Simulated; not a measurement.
# Single run: HfZn$_{2}$

The command:

```bash
dft run input.yaml --threads 1 --pin off --max-ram 2560MiB --backend cpu --events-out ev --progress --plain --runs-dir out
```

input.yaml:

```yaml
crystal:
  lattice:
    - [0.0, 3.623698, 3.623698]
    - [3.623698, 0.0, 3.623698]
    - [3.623698, 3.623698, 0.0]
  atoms:
    - { symbol: Hf, position: [0.0, 0.0, 0.0] }
    - { symbol: Hf, position: [0.25, 0.25, 0.25] }
    - { symbol: Zn, position: [0.625, 0.625, 0.625] }
    - { symbol: Zn, position: [0.125, 0.625, 0.625] }
    - { symbol: Zn, position: [0.625, 0.625, 0.125] }
    - { symbol: Zn, position: [0.625, 0.125, 0.625] }
  symmetry: { tolerance: 0.0003 }
kpoints:
  mp_grid: { grid: [4, 4, 4], shift: [0, 0, 0] }
magnetization:
  spin_polarized: false
scf:
  occupations: { method: fermi_dirac }
  max_iter: 75
hamiltonian:
  pseudopotentials: { kind: paw }
  xc: r2scan
basis:
  ecutwfc: 500
  ecutrho_ratio: 1
output:
  forces: true
  stress: true
  eigenvalues: true
```

Origin of the cell: a database entry, scaled a little.

The smearing width isn't typed, so it takes its default of 0.1 eV.

Output (shortened):

```
Warning: basis.ecutrho_ratio = 1 (ecutrho = 500 eV) is below the records' recommended 2000 eV
settings of this run that can trade accuracy for cost: basis.ecutrho_ratio < 4. Do not mix this run's numbers with those of runs without the same settings; the input reference describes each key
Pseudopotentials: kind: paw
Pseudopotential: Hf, paw, valence charge 26, recommended cutoff 500 eV (meta_gga), Hf.paw
Pseudopotential: Zn, paw, valence charge 12, recommended cutoff 500 eV (meta_gga), Zn.paw
Functional definition: r2SCAN
  exchange = r2scan_x(k0 = k0, k1 = k1, a1 = a1)
  correlation = r2scan_c
Crystal: 6 atoms, lattice volume = 95.167 Å³
Basis set: ecut = 500 eV, 2421 PW (Γ), exchange–correlation on 120×120×120 points (64 copies of the dense FFT grid, shifted against one another)
Bands: 60, of which v1, the nominal top of the filled ones, is band 50 counted from 1 (49 counted from 0)
[… 9 lines left out …]
Initial density: superposition of atomic densities (neutral atoms: chi_scale 0, normalization atom), corrected by the library's trained network
Functional: x = r2scan, c = r2scan; τ floored in thin density (d = 2e-4 eV/Å³)
SCF iter   1: F=—  HF=-44772.777138 eV  Δρ=2.29e-2  dr2=3.32e-1  dr2_τ=1.36e-1  defer=1
SCF iter   2: F=—  HF=-44773.107418 eV  Δρ=3.50e-2  dr2=6.50e-1  dr2_τ=8.13e-3  defer=17  recentre
SCF iter   3: F=—  HF=-44772.727729 eV  Δρ=6.04e-3  dr2=3.56e-2  dr2_τ=7.42e-5  defer=17
SCF iter   4: F=—  HF=-44772.721258 eV  Δρ=1.65e-3  dr2=2.66e-3  dr2_τ=3.55e-4  defer=17
SCF iter   5: F=—  HF=-44772.720547 eV  Δρ=9.33e-4  dr2=1.47e-3  dr2_τ=1.30e-5  defer=17
SCF iter   6: F=—  HF=-44772.720414 eV  Δρ=4.15e-4  dr2=2.14e-4  dr2_τ=1.84e-6  defer=17
SCF iter   7: F=—  HF=-44772.720406 eV  Δρ=1.26e-4  dr2=1.54e-5  dr2_τ=1.91e-7  defer=17
SCF iter   8: F=—  HF=-44772.720418 eV  Δρ=1.94e-5  dr2=2.40e-7  dr2_τ=1.73e-8  defer=17
SCF iter   9: F=-44772.720418 eV  HF=-44772.720418 eV  Δρ=2.35e-6  dr2=3.22e-9  dr2_τ=2.32e-10
SCF 1 converged in 9 iterations: F = -44772.720418 eV  dr2 = 3.22e-9
SCF converged after 9 iterations
Free energy (F): -44772.720418 eV
Harris-Foulkes:  -44772.720418 eV  (|F-HF|=1.59e-9)
Internal energy: -44772.520137 eV  (E = F + TS)
E sigma→0 (E₀):  -44772.620277 eV
Entropy (-TS):   -0.200281 eV (-33.380 meV/atom)
[… 21 lines left out …]
  atom   3  Zn    -0.000000     0.000000     0.000000
  atom   4  Zn    -0.000000    -0.000000    -0.000000
  atom   5  Zn    -0.000000     0.000000    -0.000000
  atom   6  Zn    -0.000000    -0.000000     0.000000
  max |Σ_I F_I| component: 1.39e-17 eV/Å
--- Stress (GPa, compression-positive) ---
       17.069217      -0.000000      -0.000000
       -0.000000      17.069217      -0.000000
        0.000000      -0.000000      17.069217
  P = ⅓ Tr σ = 17.0692 GPa (170.692 kbar)
settings of this run that can trade accuracy for cost: basis.ecutrho_ratio < 4. Do not mix this run's numbers with those of runs without the same settings; the input reference describes each key
```

What went wrong?

It holds a density cutoff below four times the waves': `basis.ecutrho_ratio` typed as 1. The calculation finished and met its thresholds. Its numbers aren't properties of the system.

Time: 5.7 s on 1 thread of Intel(R) Xeon(R) Platinum 8488C (Sapphire Rapids), on a shared host, peak memory 0.56 GiB, from the program's own first density.
